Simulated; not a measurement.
# CrNi (R-3m): U = 3 eV on Cr d

Method: DFT, r2SCAN+U, PAW with the program's default frozen-core files, scalar-relativistic.

Command: `dft run input.yaml --threads 1 --pin off --max-ram 3072MiB --backend cpu --events-out ev --progress --plain --runs-dir out`

```yaml
crystal:
  lattice:
    - [1.2444927944, 0.7185082499, 4.1478027932]
    - [-1.2444927944, 0.7185082499, 4.1478027932]
    - [0.0, -1.4370164997, 4.1478027932]
  atoms:
    - { symbol: Cr, position: [0.0, 0.0, 0.0], spin: 3.0 }
    - { symbol: Ni, position: [0.5, 0.5, 0.5], spin: 1.5 }
magnetization:
  spin_polarized: true
kpoints:
  mp_grid: { grid: [15, 15, 15] }
scf:
  occupations: { method: fermi_dirac, width: 0.05 }
hamiltonian:
  xc: r2scan
  pseudopotentials: { kind: paw }
  hubbard: { sites: [{ species: Cr, l: d, u_eff: 3 }] }
output:
  forces: true
  stress: true
  eigenvalues: true
  hubbard: { sites: [{ species: Cr, l: d }, { species: Ni, l: d }] }
  populations: true
```

Output:

```
basis.fft_grid_basis auto: the FFT boxes are laid along the combinations [[1, 0, -1], [0, 1, -1], [0, 0, 1]] of the cell's own vectors, 2.489, 2.489 and 4.390 Å long. The dense box has 20×20×36 points. Along the cell's own vectors, as sized, it would have 36×36×36, 3.24 times as many. Of the 12 symmetry operations that the crystal satisfies within crystal.symmetry.tolerance (time reversal apart; o …
Cr: projections on atomic orbitals take those of the free atom [Ne] 3s2 3p6 3d5 4s1, of charge +0.00 (hamiltonian.pseudopotentials.projection_atoms); the dataset's partial waves leave at most 7.0e-7 of an orbital's norm unspanned inside its sphere
Ni: projections on atomic orbitals take those of the free atom [Ne] 3s2 3p6 3d8 4s2, of charge +0.00 (hamiltonian.pseudopotentials.projection_atoms); the dataset's partial waves leave at most 1.6e-6 of an orbital's norm unspanned inside its sphere
Engine: dft
Pseudopotentials: kind: paw
Pseudopotential: Cr, paw, valence charge 14, recommended cutoff 500 eV (meta_gga), Cr.paw
Pseudopotential: Ni, paw, valence charge 18, recommended cutoff 500 eV (meta_gga), Ni.paw
Functional definition: r2SCAN
  parameter k0 = 0.174
  parameter k1 = 0.065
  parameter a1 = 4.9479
  exchange = r2scan_x(k0 = k0, k1 = k1, a1 = a1)
  correlation = r2scan_c
Crystal: 2 atoms, lattice volume = 22.253 Å³
Basis set: ecut = 500 eV, 555 PW (Γ), FFT grids on a1−a3, a2−a3, a3, exchange–correlation on 80×80×144 points (64 copies of the dense FFT grid, shifted against one another)
Bands: 23, of which v1, the nominal top of the filled ones, is band 16 counted from 1 (15 counted from 0)
Symmetry: 12 space group operations
Space group: R-3m (ITA 166), of the structure as read, at distance tolerance 2.8e-5 Å
Magnetic group: BNS 166.97 (UNI 1327), of the structure as read, at distance tolerance 2.8e-5 Å
k-points: 344 of 3375
Non-local potential: Cr, projectors of the file, l = 0: 3, l = 1: 2, l = 2: 3, l = 3: 1
Non-local potential: Ni, projectors of the file, l = 0: 3, l = 1: 2, l = 2: 3, l = 3: 1
PAW form: soft (Blöchl's): semilocal exchange-correlation on the pseudo side does not see the compensation charge
PAW frozen core: Cr, regenerated for the run's functional (the file was generated under x = pbe(κ = 0.804, μ = 0.2195149727645171), c = pbe(β = 0.06672455060314922))
PAW frozen core: Ni, regenerated for the run's functional (the file was generated under x = pbe(κ = 0.804, μ = 0.2195149727645171), c = pbe(β = 0.06672455060314922))
PAW one-centre angular grid: Cr, 590 points (default); XC on 160 Gauss nodes
PAW one-centre angular grid: Ni, 590 points (default); XC on 160 Gauss nodes
Initial density: superposition of atomic densities (chi_scale 0.1, normalization cell)
Starting moments: Σ|m| = 4.5 μB on 2 of 2 sites
Initial wavefunctions: pseudopotential atomic-orbital guess
Functional: x = r2scan, c = r2scan; τ floored in thin density (d = 2e-4 eV/Å³)
SCF iter   1: F=—  HF=-9227.135242 eV  |F-HF|=—  |Δ(HF+E_count)|=         —  Δρ=2.39e-1 (↑1.92e-1 ↓2.39e-1)  dr2=3.29e1  dr2_τ=1.52e-1  dr2_m=3.71e0  M=2.858 μB ∫|m|=2.906 μB  β_m=0.30  ethr=3.10e-3  ⟨swp⟩=5.2  Hψ=58793  notcnv=0
preconditioner: auto → none  [metal: Δε(μ)=0.002 eV  Ē_g=11.576 eV  σ=0.050 eV  W_gap=0.01  n_scr=2 (ndim 8)  ℏωp=31.5 eV  f_vac=0.000  D(μ)=1.49/eV (n_scr^D=16)  sad-step TF]
SCF iter   2: F=—  HF=-9224.625065 eV  |F-HF|=—  |Δ(HF+E_count)|=    2.51e0  Δρ=8.82e-2 (↑8.82e-2 ↓8.20e-2)  dr2=2.83e0  dr2_τ=3.11e-2  dr2_m=2.03e-1  M=4.194 μB ∫|m|=4.237 μB  β_m=0.30  ethr=3.10e-3  ⟨swp⟩=3.3  Hψ=40119  notcnv=0  defer=988  κ⁻¹=1.0e0(r=1)
SCF iter   3: F=—  HF=-9224.484541 eV  |F-HF|=—  |Δ(HF+E_count)|=   1.41e-1  Δρ=7.41e-2 (↑2.11e-2 ↓7.41e-2)  dr2=1.20e0  dr2_τ=6.42e-3  dr2_m=3.79e-1  M=4.087 μB ∫|m|=4.157 μB  β_m=0.30  ethr=3.10e-3  ⟨swp⟩=3.0  Hψ=36993  notcnv=0  defer=946  κ⁻¹=2.7e-2(r=2)
SCF iter   4: F=—  HF=-9224.560896 eV  |F-HF|=—  |Δ(HF+E_count)|=   7.64e-2  Δρ=3.70e-2 (↑3.70e-2 ↓2.93e-2)  dr2=5.46e-2  dr2_τ=5.09e-3  dr2_m=1.87e-1  M=4.360 μB ∫|m|=4.438 μB  β_m=0.30  ethr=3.10e-3  ⟨swp⟩=2.0  Hψ=22084  notcnv=0  defer=948  κ⁻¹=5.0e-4(r=3)
[...]
SCF iter  15: F=—  HF=-9224.952098 eV  |F-HF|=—  |Δ(HF+E_count)|=   5.97e-4  Δρ=4.89e-4 (↑3.97e-4 ↓4.89e-4)  dr2=7.36e-5  dr2_τ=1.25e-6  dr2_m=1.69e-5  M=4.858 μB ∫|m|=5.032 μB  β_m=1.20  ethr=1.11e-6  ⟨swp⟩=2.1  Hψ=23135  notcnv=0  defer=925  κ⁻¹=7.4e-5(r=7)
SCF iter  16: F=—  HF=-9224.952286 eV  |F-HF|=—  |Δ(HF+E_count)|=   1.88e-4  Δρ=1.56e-4 (↑1.02e-4 ↓1.56e-4)  dr2=1.21e-5  dr2_τ=6.78e-8  dr2_m=3.35e-7  M=4.864 μB ∫|m|=5.039 μB  β_m=1.20  ethr=2.30e-7  ⟨swp⟩=2.0  Hψ=23477  notcnv=0  defer=923  κ⁻¹=7.7e-6(r=8)
SCF iter  17: F=—  HF=-9224.952314 eV  |F-HF|=—  |Δ(HF+E_count)|=   2.79e-5  Δρ=9.52e-5 (↑5.74e-5 ↓9.52e-5)  dr2=2.64e-6  dr2_τ=2.61e-8  dr2_m=2.68e-7  M=4.864 μB ∫|m|=5.039 μB  β_m=1.20  ethr=3.77e-8  ⟨swp⟩=2.1  Hψ=24909  notcnv=0  defer=922  κ⁻¹=7.1e-6(r=8)
SCF iter  18: F=—  HF=-9224.952321 eV  |F-HF|=—  |Δ(HF+E_count)|=   7.36e-6  Δρ=4.03e-5 (↑2.87e-5 ↓4.03e-5)  dr2=2.52e-7  dr2_τ=4.64e-9  dr2_m=3.23e-8  M=4.865 μB ∫|m|=5.040 μB  β_m=1.20  ethr=8.24e-9  ⟨swp⟩=2.0  Hψ=21510  notcnv=0  defer=922  κ⁻¹=2.7e-6(r=8)
SCF iter  19: F=—  HF=-9224.952323 eV  |F-HF|=—  |Δ(HF+E_count)|=   2.00e-6  Δρ=1.96e-5 (↑1.78e-5 ↓1.96e-5)  dr2=4.90e-8  dr2_τ=1.21e-9  dr2_m=2.56e-8  M=4.865 μB ∫|m|=5.040 μB  β_m=1.20  ethr=3.13e-10  ⟨swp⟩=8.8  Hψ=79015  notcnv=0  κ⁻¹=4.5e-6(r=8)
SCF iter  20: F=-9224.952324 eV  HF=-9224.952324 eV  |F-HF|=7.07e-8  |Δ(HF+E_count)|=   6.42e-7  Δρ=1.04e-5 (↑5.94e-6 ↓1.04e-5)  dr2=1.62e-8  dr2_τ=1.70e-10  dr2_m=1.80e-9  M=4.865 μB ∫|m|=5.040 μB  ethr=1.53e-10  ⟨swp⟩=5.1  Hψ=64499  notcnv=0
SCF 1 converged in 20 iterations: F = -9224.952324 eV  dr2 = 1.62e-8
  greatest PAW one-centre occupation: 1.002 electrons in one spin orbital (limit 2), on the Ni atom at site 1 (counted from 0), in its partial waves of l = 1
this state was not tested for a lower state beside it, because the mixer in use, unlike msr1, does not test its closes by its own steps (another_mixer; see scf.mixing.algorithm and scf.lower_state_search)
SCF converged after 20 iterations
Magnetization: 4.8651 μB (18.4326 up, 13.5674 down)
Absolute magnetization: 5.0414 μB (∫|ρ↑−ρ↓|, with the PAW one-centre terms)
Spin contamination: 0.1019 ħ² per cell (⟨S²⟩ above its minimum at these occupations)
Per-site moments (μB) at R_I (Å): [(3.687055927772917, 1.0267065553909147), (0.7623888707471141, 1.0267065553909147)]
Free energy (F): -9224.952324 eV
Harris-Foulkes:  -9224.952324 eV  (|F-HF|=7.07e-8)
Internal energy: -9224.943565 eV  (E = F + TS)
E sigma→0 (E₀):  -9224.947945 eV
Entropy (-TS):   -0.008759 eV (-4.379 meV/atom)
Fermi energy:    19.280089 eV
--- Per-component energies (eV) ---
  E_band       = -443.064378
  E_kinetic    = 634.013921
  E_local      = -4759.077157  (includes V_loc(G=0)·N_el)
  E_nonlocal   = 731.604392
  E_hartree    = 2038.041950
  E_xc         = -217.185921
  E_vxc        = -318.879846  (∫ρ·V_xc dr)
  E_hubbard    = 1.106738  (on-site DFT+U / exact-exchange correction)
  E_vhub       = -5.483824  (the Hubbard potential's part of the band-sum identity)
  E_paw        = -2856.742518  (= ΣΔE_a)
  E_vpaw       = -823.153080  (= ΣTr[D̂ρ^β])
  E_aug_tail   = 0.000457  (compensation charges beyond the density's cutoff)
  E_vtau       = 21.833809  (kinetic-family band-sum trace: ∫τ·v_τ [+ j·A + Jᵃ·Aᵃ] dr)
  E_ewald      = -4796.133031
  E_core_change = -0.572396  (= ΣΔE_core)
  E_smearing   = -0.008759  (= −TS)
  E_closure    = 0.000000  (closes the sum)
  Σ components = -9224.952324   (vs F -9224.952324, Δ=0.00e0)
--- Forces (eV/Å), atoms counted from 1 ---
  atom   1  Cr     0.00000000     0.00000000     0.00000000
  atom   2  Ni     0.00000000     0.00000000     0.00000000
  max |Σ_I F_I| component: 6.73e-29 eV/Å
--- Stress (GPa, compression-positive) ---
       57.644597       0.000000      -0.000000
        0.000000      57.644597      -0.000000
        0.000000      -0.000000      27.234855
  P = ⅓ Tr σ = 47.5080 GPa (475.080 kbar)
--- Band table (eV; the first three rows and the last of 688) ---
  k-point 0 ↑: bands = ["-88.2521", "-56.2732", "-47.1649", "-47.1649", "-46.9568", "-26.2952", "-26.0725", "-26.0725", "9.5667", "12.8074", "15.8953", "15.8953", "16.2949", "16.4313", "16.4313", "17.6612", "17.6612", "18.4512", "18.8862", "18.8862", "26.2155", "38.5416", "41.1083"]
  k-point 1 ↑: bands = ["-88.2509", "-56.2643", "-47.1723", "-47.1667", "-46.9562", "-26.2898", "-26.1143", "-26.0819", "9.7445", "12.9406", "15.7761", "16.0025", "16.3069", "16.3586", "16.4858", "17.4632", "17.6343", "17.6661", "18.8511", "20.0186", "26.2520", "38.4607", "40.9038"]
  k-point 2 ↑: bands = ["-88.2475", "-56.2399", "-47.1931", "-47.1719", "-46.9541", "-26.2742", "-26.2312", "-26.1081", "10.2559", "13.3109", "15.4553", "15.9292", "16.3054", "16.4650", "16.6380", "16.7615", "17.4447", "17.6930", "18.7528", "21.3723", "26.3930", "37.5152", "39.7680"]
  k-point 343 ↓: bands = ["-86.9394", "-51.3089", "-45.8973", "-45.7785", "-45.7724", "-21.3370", "-21.1859", "-21.1537", "11.9641", "14.1039", "17.1749", "17.7559", "17.8952", "18.6816", "18.7165", "21.6981", "23.2372", "23.4897", "25.5177", "25.5894", "34.6344", "37.2736", "41.2440"]
Occupation matrices written to <dir>
--- Löwdin populations: 2 sites ---
  site symbol       q [e]    m [muB]
     0     Cr     13.9039     4.2765
     1     Ni     17.7692     0.6289
  spilling = 0.010216 (of n_electrons = 32.000000)
--- Occupation matrices: 2 shells (run DFT+U table (all-electron-ortho-atomic); ε = 6.45e-3) ---
  Cr0 d_3D: site group D3d (-3m)
  Cr0 d_3D up     Tr n = 4.6599  λ = 0.904 0.904 0.928 0.962 0.962  [2× x2-y2 0.47 (T2g 0.86) Eg(1.00) | z2 1.00 (T2g 1.00) A1g(1.00) | 2× xz 0.47 (Eg 0.86) Eg(1.00)]
  Cr0 d_3D dn     Tr n = 0.4717  λ = 0.070 0.070 0.085 0.123 0.123  [2× x2-y2 0.49 (T2g 0.76) Eg(1.00) | z2 1.00 (T2g 1.00) A1g(1.00) | 2× xz 0.49 (Eg 0.76) Eg(1.00)]
  Ni1 d_3D: site group D3d (-3m)
  Ni1 d_3D up     Tr n = 4.7982  λ = 0.949 0.949 0.953 0.973 0.973  [3× z2 0.33 (T2g 0.85) Eg(0.67) | 2× x2-y2 0.40 (Eg 0.77) Eg(1.00)]
  Ni1 d_3D dn     Tr n = 4.0683  λ = 0.722 0.722 0.805 0.909 0.909  [2× x2-y2 0.45 (Eg 0.65) Eg(1.00) | z2 1.00 (T2g 1.00) A1g(1.00) | 2× xz 0.45 (T2g 0.65) Eg(1.00)]
  Tr n, λ and their labels are of the run-group-symmetrised matrices; stabiliser: 12 of 24 elements of G0×{1,Θ} (closed), max defect 1.7e-15 at τ = 1.4e-3
```

occupations.tsv:

```
# site	symbol	l	channel	k	occupation	cluster	real_ylm_label	real_ylm_weight	cubic_label	cubic_weight	pseudocubic_irrep	site_irrep	w_site_irrep	cell_site_irrep	w_cell_site_irrep
# projection_atom_Cr: [Ne] 3s2 3p6 3d5 4s1
# projection_atom_Ni: [Ne] 3s2 3p6 3d8 4s2
# site_irrep/w_site_irrep = the cluster's dominant irrep under the shell's site group (Mulliken, in the setting of the per-shell frame z, x; double-valued rows on a spinor block under rep=spin_orbital) and its weight, the cluster's purity; - without a site group
# cell_site_irrep/w_cell_site_irrep = the same under the site's group on the run's cell, the crystal's operations that keep its lattice, with its own per-shell comment where it differs; - as there, and where that group is no smaller or either group is refused
# basis = run DFT+U table (all-electron-ortho-atomic)
# labels = run-group-symmetrised matrices
# epsilon = 0.0064486 provisional = false under_converged = false
# stabiliser = 12/24 closed max_defect = 1.7274e-15 tolerance = 0.001368
# site 0 Cr l=2_3D: orbit=0, site group D3d (-3m), |G|=12, z=[0.000000, 0.000000, 1.000000], x=[1.000000, 0.000000, 0.000000], rep=spin
0	Cr	2_3D	up	0	0.903977	0	x2-y2	0.4731	x2-y2	0.4731	T2g	Eg	1.0000	-	-
0	Cr	2_3D	up	1	0.903977	0	x2-y2	0.4731	x2-y2	0.4731	T2g	Eg	1.0000	-	-
0	Cr	2_3D	up	2	0.928164	1	z2	1.0000	z2	1.0000	T2g	A1g	1.0000	-	-
0	Cr	2_3D	up	3	0.961872	2	xz	0.4731	xz	0.4731	Eg	Eg	1.0000	-	-
0	Cr	2_3D	up	4	0.961872	2	xz	0.4731	xz	0.4731	Eg	Eg	1.0000	-	-
# Tr n = 4.659862
0	Cr	2_3D	dn	0	0.069653	0	x2-y2	0.4948	x2-y2	0.4948	T2g	Eg	1.0000	-	-
0	Cr	2_3D	dn	1	0.069653	0	x2-y2	0.4948	x2-y2	0.4948	T2g	Eg	1.0000	-	-
0	Cr	2_3D	dn	2	0.085474	1	z2	1.0000	z2	1.0000	T2g	A1g	1.0000	-	-
0	Cr	2_3D	dn	3	0.123454	2	xz	0.4948	xz	0.4948	Eg	Eg	1.0000	-	-
0	Cr	2_3D	dn	4	0.123454	2	xz	0.4948	xz	0.4948	Eg	Eg	1.0000	-	-
# Tr n = 0.471686
# site 1 Ni l=2_3D: orbit=1, site group D3d (-3m), |G|=12, z=[0.000000, 0.000000, 1.000000], x=[1.000000, 0.000000, 0.000000], rep=spin
1	Ni	2_3D	up	0	0.949288	0	z2	0.3333	z2	0.3333	T2g	Eg	0.6667	-	-
1	Ni	2_3D	up	1	0.949288	0	z2	0.3333	z2	0.3333	T2g	Eg	0.6667	-	-
1	Ni	2_3D	up	2	0.952883	0	z2	0.3333	z2	0.3333	T2g	Eg	0.6667	-	-
1	Ni	2_3D	up	3	0.973378	1	x2-y2	0.4019	x2-y2	0.4019	Eg	Eg	1.0000	-	-
1	Ni	2_3D	up	4	0.973378	1	x2-y2	0.4019	x2-y2	0.4019	Eg	Eg	1.0000	-	-
# Tr n = 4.798216
1	Ni	2_3D	dn	0	0.722483	0	x2-y2	0.4510	x2-y2	0.4510	Eg	Eg	1.0000	-	-
1	Ni	2_3D	dn	1	0.722483	0	x2-y2	0.4510	x2-y2	0.4510	Eg	Eg	1.0000	-	-
1	Ni	2_3D	dn	2	0.804628	1	z2	1.0000	z2	1.0000	T2g	A1g	1.0000	-	-
1	Ni	2_3D	dn	3	0.909366	2	xz	0.4510	xz	0.4510	T2g	Eg	1.0000	-	-
1	Ni	2_3D	dn	4	0.909366	2	xz	0.4510	xz	0.4510	T2g	Eg	1.0000	-	-
# Tr n = 4.068325
```

populations.tsv:

```
# site	symbol	l	j	q_up	q_dn
# orbitals = lowdin
# n_electrons = 32.000000
# spilling = 0.010216
# projection_atom_Cr: [Ne] 3s2 3p6 3d5 4s1
# projection_atom_Ni: [Ne] 3s2 3p6 3d8 4s2
0	Cr	0_3S	-	0.993375	0.992463
0	Cr	0_4S	-	0.443583	0.378882
0	Cr	1_3P	-	2.997463	2.987073
0	Cr	2_3D	-	4.655784	0.455317
1	Ni	0_3S	-	0.996079	0.995239
1	Ni	0_4S	-	0.397735	0.485896
1	Ni	1_3P	-	2.999204	2.996680
1	Ni	2_3D	-	4.805985	4.092334
```

Site moments (μB): Cr1 3.69, Ni2 0.76. Cell moment 4.87 μB.

The magnetic group in the log treats spin as a scalar label, without spin–orbit coupling.

The PAW files were made with PBE; the program remakes their cores once for the run's functional and then keeps them frozen. In at least one run the program's final test of stability wasn't made or came to no verdict. r²SCAN is known to give itinerant transition metals moments and polarisation energies that are too large. None of this fixes the real material's magnetic order: only patterns that fit the cell were computed, at zero temperature, with a functional that can overstate moments.

It took 110 s on 1 thread of Arm Neoverse V1 (shared host), peak memory 0.72 GiB.
